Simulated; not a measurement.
## RbTi3AlO8 — Ti-49 NMR of the central transition

Cell: a computed structure from the Materials Project (it need not be an observed phase), atoms as given.

```
CELL_PARAMETERS angstrom
2.98418 0.00000 0.00000
1.48660 7.16491 0.00000
1.47796 -0.00409 7.18194
ATOMIC_POSITIONS crystal
Rb 0.06360 0.99520 0.99573
Ti 0.84027 0.49032 0.83113
Ti 0.67213 0.19538 0.47841
Ti 0.33103 0.81456 0.50834
Al 0.16872 0.51425 0.18440
O 0.35038 0.62895 0.70960
O 0.68258 0.37813 0.29325
O 0.98556 0.70037 0.36912
O 0.05890 0.29039 0.62873
O 0.36129 0.36029 0.95596
O 0.67665 0.63495 0.05418
O 0.73323 0.94608 0.63413
O 0.31565 0.05113 0.35703
```

Sites (sets of like atoms) are named by element and the number of their first atom in this list.

The numbers come from a DFT calculation (PBE, plane waves and PAW, scalar-relativistic, 420 eV cutoff, Γ-centred 7×3×3 k-points, Fermi–Dirac smearing 0.02 eV).

Ti-49 has I = 7/2 and Q = 247.0 mb (Pyykkö 2018); at 23.5 T its Larmor frequency is ν₀ = 56.5 MHz. Only the quadrupole interaction is simulated: positions count from each site's isotropic chemical shift, and J coupling is left out, as are shift anisotropy and dipolar coupling, which fast spinning averages.

Simulated pattern of one Ti site (fast magic-angle spinning, Gaussian broadening 0.7 kHz):

| offset (kHz) | height |
| --- | --- |
| -15.43 | 0 |
| -15.02 | 1 |
| -14.62 | 5 |
| -14.21 | 8 |
| -13.80 | 9 |
| -13.40 | 9 |
| -12.99 | 10 |
| -12.59 | 10 |
| -12.18 | 10 |
| -11.78 | 15 |
| -11.37 | 24 |
| -10.96 | 31 |
| -10.56 | 34 |
| -10.15 | 36 |
| -9.75 | 39 |
| -9.34 | 42 |
| -8.94 | 48 |
| -8.53 | 64 |
| -8.12 | 94 |
| -7.72 | 100 |
| -7.31 | 84 |
| -6.91 | 76 |
| -6.50 | 73 |
| -6.10 | 72 |
| -5.69 | 74 |
| -5.28 | 79 |
| -4.88 | 91 |
| -4.47 | 99 |
| -4.07 | 88 |
| -3.66 | 73 |
| -3.26 | 65 |
| -2.85 | 59 |
| -2.44 | 55 |
| -2.04 | 51 |
| -1.63 | 49 |
| -1.23 | 46 |
| -0.82 | 37 |
| -0.42 | 16 |
| -0.01 | 2 |
| 0.40 | 0 |

Task: Which |C_Q| and η does the pattern imply?

Result: The pattern spans 14.1 kHz before broadening and its centre of gravity is at -6.08 kHz, which fixes P_Q; the places of the horns and steps fix η. That gives P_Q = 11.6 MHz, |C_Q| = 11.2 MHz and η = 0.49, the values that the calculation gives site Ti4 (6 O at 1.91–2.05 Å). The other sites have |C_Q| = 13.5, 12.1 MHz. The sign of C_Q can't be read from the pattern.

Hardware: 1 thread of Arm Neoverse V2 (aarch64; 8 cores open to the job, memory cap 2.5 GiB, no GPU), a shared host with a load of 1.4 a core. Wall time 46 s, CPU time 46 s, peak memory 0.53 GiB.
